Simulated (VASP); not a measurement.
# BP (P6_3mc) in VASP: further runs

One crystal, BP, is run at these levels: PBE; tasks: single point.

All numbers are computed with VASP 6.6.1; they aren't measurements. Logs are shortened: lines on timing, memory, paths and dates and some standing lists are left out, and cuts for length are marked.

## 1. The crystal as given

The structure is hexagonal, space group P6_3mc (No. 186). The conventional cell has a = 3.188 Å, b = 3.188 Å, c = 5.290 Å, α = 90.00°, β = 90.00°, γ = 120.00°. P (site symmetry 3m) has 4 B at 1.96 to 1.98 Å as nearest neighbours. B (site symmetry 3m) is surrounded by 4 P at 1.96 to 1.98 Å.

Measurements of this composition are mostly on another form, of space group No. 216.

## 2. Single point, PBE

Contents of INCAR:

```
SYSTEM = BP
PREC     = Accurate       ! precision mode
ENCUT    = 1100           ! plane-wave cutoff, eV
EDIFF    = 1E-6           ! SCF threshold, eV
ISMEAR   = 0              ! smearing method
SIGMA    = 0.05           ! smearing width, eV
LREAL    = .FALSE.        ! projectors in reciprocal space
LASPH    = .TRUE.         ! aspherical terms in the spheres
NELM     = 100            ! most SCF steps
ALGO     = Normal         ! electronic algorithm
ISIF     = 2              ! what is computed and relaxed
LWAVE    = .FALSE.        ! write WAVECAR
LCHARG   = .FALSE.        ! write CHGCAR
GGA      = PE             ! functional
ADDGRID  = .FALSE.
```

Contents of KPOINTS:

```
Automatic mesh
0
G
  5 5 3
  0 0 0
```

Contents of POSCAR:

```
BP
1.0
    3.1883156361      0.0000000000      0.0000000000
   -1.5941578181      2.7611623362      0.0000000000
    0.0000000000      0.0000000000      5.2900735300
P B
2 2
Direct
    0.3333333333      0.6666666667      0.3745926600
    0.6666666667      0.3333333333      0.8745926600
    0.3333333333      0.6666666667      0.0004073400
    0.6666666667      0.3333333333      0.5004073400
```

Potentials or basis: VASP PAW PBE potentials, release 64 (P_h, B_h).

Run with:

```
$ cat potpaw_PBE.64/P_h/POTCAR potpaw_PBE.64/B_h/POTCAR > POTCAR
$ mpirun -np 1 vasp_std > vasp.out
```

OUTCAR:

```text
SYSTEM = BP
   PREC = Accurate
   ENCUT = 1100
   EDIFF = 1E-6
   ISMEAR = 0
   LREAL = .FALSE.
   LASPH = .TRUE.
   NELM = 100
   ISIF = 2
   GGA = PE

 Found     10 irreducible k-points:

 Following reciprocal coordinates:
            Coordinates               Weight
  0.000000  0.000000  0.000000      1.000000
  0.200000  0.000000  0.000000      6.000000
  0.400000  0.000000  0.000000      6.000000
  0.200000  0.200000  0.000000      6.000000
  0.400000  0.200000  0.000000      6.000000
  0.000000  0.000000  0.333333      2.000000
   k-points           NKPTS =     10   k-points in BZ     NKDIM =     10   number of bands    NBANDS=     12
   number of dos      NEDOS =    301   number of ions     NIONS =      4
   total plane-waves  NPLWV =  77760
   dimension x,y,z NGX =    36 NGY =   36 NGZ =   60
   dimension x,y,z NGXF=    72 NGYF=   72 NGZF=  120
   ions per type =               2   2
   NGX,Y,Z   is equivalent  to a cutoff of  18.77, 18.77, 18.86 a.u.
   NGXF,Y,Z  is equivalent  to a cutoff of  37.54, 37.54, 37.71 a.u.
 SYSTEM =  BP
   PREC   = accura    normal or accurate (medium, high low for compatibility)
   ISTART =      0    job   : 0-new  1-cont  2-samecut
   ICHARG =      2    charge: 1-file 2-atom 10-const
   ISPIN  =      1    spin polarized calculation?
   LNONCOLLINEAR =      F non collinear calculations
   LSORBIT =      F    spin-orbit coupling
   LASPH  =      T    aspherical Exc in radial PAW
   ENCUT  = 1100.0 eV  80.85 Ry    8.99 a.u.   8.62  8.62 14.31*2*pi/ulx,y,z
   NELM   =    100;   NELMIN=  2; NELMDL= -5     # of ELM steps
   EDIFF  = 0.1E-05   stopping-criterion for ELM
   LREAL  =      F    real-space projection
   EDIFFG = 0.1E-04   stopping-criterion for IOM
   NSW    =      0    number of steps for IOM
   IBRION =     -1    ionic relax: 0-MD 1-quasi-New 2-CG
   NFREE  =      0    steps in history (QN), initial steepest desc. (CG)
   ISIF   =      2    stress and relaxation
   ISYM   =      2    0-nonsym 1-usesym 2-fastsym
   POTIM  = 0.5000    time-step for ionic-motion
   TEBEG  =    0.0;   TEEND  =   0.0 temperature during run
   PSTRESS=    0.0 pullay stress
   NELECT =      16.0000    total number of electrons
   NUPDOWN=      -1.0000    fix difference up-down
   EMIN   =  10.00;   EMAX   =-10.00  energy-range for DOS
   EFERMI =   0.00;   METHOD = LEGACY
   ISMEAR =     0;   SIGMA  =   0.05  broadening in eV -4-tet -1-fermi 0-gaus
   EFERMI_NEDOS =   21; number of points for ismear=-14 and -15
   IALGO  =     38    algorithm
   IMIX   =      4    mixing-type and parameters
     AMIX     =   0.40;   BMIX     =  1.00
     AMIX_MAG =   1.60;   BMIX_MAG =  1.00
  volume/ion in A,a.u.               =      11.64        78.57
  Fermi-wavevector in a.u.,A,eV,Ry     =   1.146594  2.166749 17.887292  1.314679
  Thomas-Fermi vector in A             =   2.283278
   LORBIT       =      0    0 simple, 1 ext, 2 COOP (PROOUT), +10 PAW based schemes
   GGA     = PE    functional components
   LHFCALC =     F    Hartree Fock is set to
   AEXX    =    0.0000 exact exchange contribution
   IVDW    =     0    specifies the selected vdW correction
   LEPSILON=     F    determine dielectric tensor
   LRPA    =     F    only Hartree local field effects (RPA)
 non-spin polarized calculation
 Gauss-broadening in eV      SIGMA  =   0.05
  energy-cutoff  :     1100.00
  volume of cell :       46.57
 maximum number of plane-waves:      3876
 NGX is ok and might be reduce to    36
   NGX = 17   NGY = 17   NGZ = 29

 number of electron      16.0000000 magnetization

 Free energy of the ion-electron system (eV)
  ---------------------------------------------------
  ext. energy  EPLUGINS =         0.00000000
  ---------------------------------------------------
  free energy    TOTEN  =       -25.75087024 eV

  energy without entropy =      -25.75087024  energy(sigma->0) =      -25.75087024

 E-fermi :   9.0270     XC(G=0): -11.0390

 val. band max:        8.8037330292   @ k =   0.0000   0.0000   0.0000
 cond. band min:      10.1325157214   @ k =   0.4000   0.0000   0.0000
 fundamental gap:      1.3287826922
 Fermi energy:         9.0270025774

 k-point     1 :       0.0000    0.0000    0.0000
  band No.  band energies     occupation
      1      -7.0085      2.00000
      2      -3.7697      2.00000
      3      -0.5747      2.00000
      4       6.6832      2.00000
      5       6.6832      2.00000
      6       8.3636      2.00000
      7       8.8037      2.00000
      8       8.8037      2.00000
      9      11.5493      0.00000
     10      11.5493      0.00000
     11      12.0035      0.00000
     12      12.0184      0.00000

 k-point     2 :       0.2000    0.0000    0.0000
  band No.  band energies     occupation
      1      -6.3652      2.00000
      2      -3.1809      2.00000
      3      -0.0461      2.00000
      4       3.7466      2.00000
      5       5.6467      2.00000
      6       6.2085      2.00000
      7       7.4161      2.00000
      8       7.8682      2.00000
      9      10.9601      0.00000
     10      12.6431      0.00000
     11      12.8943      0.00000
     12      14.1179      0.00000
[... 31 lines left out ...]
 k-point     5 :       0.4000    0.2000    0.0000
  band No.  band energies     occupation
      1      -3.3974      2.00000
      2      -2.2771      2.00000
      3       0.6144      2.00000
      4       1.7163      2.00000
      5       2.1074      2.00000
      6       3.1532      2.00000
      7       4.3927      2.00000
      8       4.8778      2.00000
      9      10.4568      0.00000
     10      13.2290      0.00000
     11      15.1833      0.00000
     12      16.2012      0.00000

 k-point     6 :       0.0000    0.0000    0.3333
  band No.  band energies     occupation
      1      -6.5197      2.00000
      2      -5.1314      2.00000
      3       1.6803      2.00000
      4       5.5455      2.00000
      5       7.0667      2.00000
      6       7.0667      2.00000
      7       8.0575      2.00000
      8       8.0575      2.00000
      9      12.2639      0.00000
     10      12.2917      0.00000
     11      12.2917      0.00000
     12      12.6381      0.00000

 [... further k-points ...]

------------------------ aborting loop because EDIFF is reached ----------------------------------------

  FORCE on cell =-STRESS in cart. coord.  units (eV):
  Direction    XX          YY          ZZ          XY          YZ          ZX
  --------------------------------------------------------------------------------------
  -------------------------------------------------------------------------------------
  Total        0.6140061      0.6140061      0.3348014     -0.0000000      0.0000000      0.0000000
  in kB       21.1236174     21.1236174     11.5181532     -0.0000000      0.0000000      0.0000000
  external PRESSURE =      17.9217960 kB  Pullay stress =       0.0000000 kB

 VOLUME and BASIS-vectors are now :
 -----------------------------------------------------------------------------
  energy-cutoff  :     1100.00
  volume of cell :       46.57
      direct lattice vectors                 reciprocal lattice vectors
     3.188315636  0.000000000  0.000000000     0.313645233  0.181083160  0.000000000
    -1.594157818  2.761162336  0.000000000     0.000000000  0.362166319  0.000000000
     0.000000000  0.000000000  5.290073530     0.000000000  0.000000000  0.189033289

 POSITION                                       TOTAL-FORCE (eV/Angst)
 -----------------------------------------------------------------------------------
     -0.00000      1.84077      1.98162         0.000000     -0.000000      0.024663
      1.59416      0.92039      4.62666        -0.000000      0.000000      0.024663
     -0.00000      1.84077      0.00215         0.000000     -0.000000     -0.024663
      1.59416      0.92039      2.64719        -0.000000      0.000000     -0.024663
 -----------------------------------------------------------------------------------
    total drift:                               -0.000000     -0.000000     -0.000252

  FREE ENERGIE OF THE ION-ELECTRON SYSTEM (eV)
  ---------------------------------------------------
  free  energy   TOTEN  =       -25.7508702425 eV

  energy  without entropy=      -25.7508702425  energy(sigma->0) =      -25.75087024
```

OSZICAR:

```text
N       E                     dE             d eps       ncg     rms          rms(c)
DAV:   1     0.599113228975E+02    0.59911E+02   -0.11240E+04   240   0.216E+03
DAV:   2    -0.223024921241E+02   -0.82214E+02   -0.76127E+02   328   0.234E+02
DAV:   3    -0.270338062964E+02   -0.47313E+01   -0.45473E+01   336   0.536E+01
DAV:   4    -0.271401057766E+02   -0.10630E+00   -0.10608E+00   312   0.929E+00
DAV:   5    -0.271424344733E+02   -0.23287E-02   -0.23282E-02   304   0.134E+00    0.644E+00
DAV:   6    -0.259396589715E+02    0.12028E+01   -0.20306E+00   300   0.870E+00    0.299E+00
DAV:   7    -0.257640601836E+02    0.17560E+00   -0.49452E-01   344   0.499E+00    0.108E+00
DAV:   8    -0.257500126239E+02    0.14048E-01   -0.60824E-02   268   0.186E+00    0.186E-01
DAV:   9    -0.257506165268E+02   -0.60390E-03   -0.34043E-03   312   0.508E-01    0.699E-02
DAV:  10    -0.257508406824E+02   -0.22416E-03   -0.31142E-04   256   0.155E-01    0.211E-02
DAV:  11    -0.257508698207E+02   -0.29138E-04   -0.67386E-05   300   0.632E-02    0.815E-03
DAV:  12    -0.257508702425E+02   -0.42174E-06   -0.76859E-06   284   0.220E-02
   1 F= -.25750870E+02 E0= -.25750870E+02  d E =-.164684E-11
```

stdout:

```text
POSCAR found type information on POSCAR P B
 POSCAR found :  2 types and       4 ions
 scaLAPACK will be used
 LDA part: xc-table for (Slater+PW92), standard interpolation
 POSCAR, INCAR and KPOINTS ok, starting setup
 FFT: planning ... GRIDC
 FFT: planning ... GRID_SOFT
 FFT: planning ... GRID
 WAVECAR not read
 entering main loop
```

Run time: 35 s. Hardware: 1 thread of Intel Xeon Platinum 8375C at 2.90GHz (Ice Lake), shared host; peak memory 0.24 GiB.

The run converged, but some of its settings lie outside the range that counts as converged, so its numbers aren't taken as properties of the crystal.

What came out:

```
Free energy            : -25.7509 eV
Pressure               : 1.8 GPa
Largest force          : 0.025 eV/Å
Band gap on the k mesh : 1.33 eV, indirect (least direct gap 2.75 eV)
```

Caveat: the k mesh is coarse (spacing up to 0.46 Å⁻¹), so the values aren't converged; an odd mesh through Γ misses points on the zone boundary, where band edges often lie.

## 3. Single point, PBE

Edit INCAR of step 2 so:

```diff
@@ -2,3 +2,3 @@
 PREC     = Accurate       ! precision mode
-ENCUT    = 1100           ! plane-wave cutoff, eV
+ENCUT    = 900            ! plane-wave cutoff, eV
 EDIFF    = 1E-6           ! SCF threshold, eV
```

Contents of KPOINTS:

```
Automatic mesh
0
G
  6 6 3
  0 0 0
```

POSCAR is that of step 2.

Potentials or basis: VASP PAW PBE potentials, release 64 (P_h, B_h).

Run with:

```
$ cat potpaw_PBE.64/P_h/POTCAR potpaw_PBE.64/B_h/POTCAR > POTCAR
$ mpirun -np 1 vasp_std > vasp.out
```

Run time: 28 s. Hardware: 1 thread of Intel Xeon Platinum 8375C at 2.90GHz (Ice Lake), shared host; peak memory 0.22 GiB.

These settings aren't checked as converged: the numbers below hold their error.

Results:

```yaml
Free_energy: -25.7906 eV
Pressure: 1.6 GPa
Largest_force: 0.007 eV/Å
Band_gap_on_the_k_mesh: 1.03 eV, indirect (least direct gap 2.75 eV)
```

Caveat: an odd mesh through Γ misses points on the zone boundary, where band edges often lie.

## 4. For comparison

An earlier run on the cell as given: functional PBE; potentials or basis VASP PAW PBE potentials, release 64 (P, B); cutoff 520 eV; k mesh 10 × 10 × 5; occupations fermi-dirac, width 0.05 eV; no spin polarisation.

- Pressure: 1.4 GPa
- Largest force: 0.004 eV/Å
- Band gap on the k mesh: 1.16 eV, indirect (least direct gap 2.74 eV)
